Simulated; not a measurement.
Runs of the program on BW2. The structure is tetragonal, space group I4/mcm (No. 140). The conventional cell has a = 5.568 Å, b = 5.568 Å, c = 4.744 Å, α = 90.00°, β = 90.00°, γ = 90.00°. W (site symmetry m2m) has 4 B at 2.38 Å and 3 W at 2.66 to 2.69 Å as nearest neighbours. B (site symmetry 422) is surrounded by 2 B at 2.37 Å and 8 W at 2.38 Å.

| level | cutoff (eV) | gap on the mesh (eV) | pressure (GPa) | largest force (eV/Å) |
| --- | --- | --- | --- | --- |
| RPBE | 420 | none | 8.8 | 0.16 |
| BLYP | 420 | none | 15.4 | (b) |
| revPBE | 420 | none | 7.7 | 0.16 |
| r2SCAN | 500 | none | 0.2 | (a) |
| PBEsol | 420 | none | -3.4 | 0.16 |

Alike in all rows: task band structure; potentials or basis built-in PAW; no spin polarisation; cell as given; k mesh 5 × 5 × 5; smearing fermi-dirac 0.05 eV.

Question: Estimate the missing entries.

Answer: (a) 0.14; (b) 0.09.

Caveats: spin-orbit coupling is left out, which moves the levels of the heavy elements; the PAW data sets come from PBE, with cores solved anew for the run's functional, which leaves a small shift of forces and pressure.

A k mesh can miss the band edges, and the runs leave out spin-orbit coupling on W.

A gap of «none» marks a metal or a gap under the smearing width.

Runs at the PBE level aren't shown here.

Wall times with 6 atoms in the input: PBEsol band structure, 12 s; RPBE band structure, 12 s; BLYP band structure, 12 s; revPBE band structure, 19 s; r2SCAN band structure, 25 s. They ran on 2 threads of Arm Neoverse N1. The times give a sense of scale, and aren't a controlled comparison. The hosts were shared with other jobs. The program was a development build.
